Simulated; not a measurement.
**PdPt: equation of state with PBEsol**

PdPt:

```xyz
2
Lattice="1.3834 0.7987 4.5604 -1.3834 0.7987 4.5604 0.0000 -1.5974 4.5604" Properties=species:S:1:pos:R:3 pbc="T T T"
Pt    0.0000    0.0000    6.8406
Pd    0.0000    0.0000    0.0000
```

The cell comes from a database or a generator and needn't be the stable form of this composition.

```
Program             : unnamed code
Task                : equation of state
Functional          : PBEsol
Potentials or basis : built-in PAW
Cutoff              : 420 eV
Density cutoff      : 1680 eV
k mesh              : 11 × 11 × 11
Occupations         : fermi-dirac, width 0.05 eV
Spin                : no spin polarisation
```

The equilibrium volume is 14.74 Å³/atom, the bulk modulus at fixed shape and positions is 248 GPa and the pressure derivative of the bulk modulus is 5.6.

Energy against volume, from the lowest point:
| volume (Å³/atom) | energy (meV/atom) |
| --- | --- |
| 14.210 | 15.98 |
| 14.512 | 2.68 |
| 14.814 | 0.00 |
| 15.117 | 6.65 |
| 15.419 | 21.45 |
| 15.721 | 43.35 |
| 16.024 | 71.43 |

All runs of the series together: 8.7 s on 2 threads of Intel(R) Xeon(R) 6975P-C (Granite Rapids), on a shared host.

Caveat: the cell was scaled at fixed shape and fractional positions, which overstates the stiffness of a crystal with free parameters, most of all of layers and chains. The run has no spin-orbit coupling, so splittings on Pt are missing.
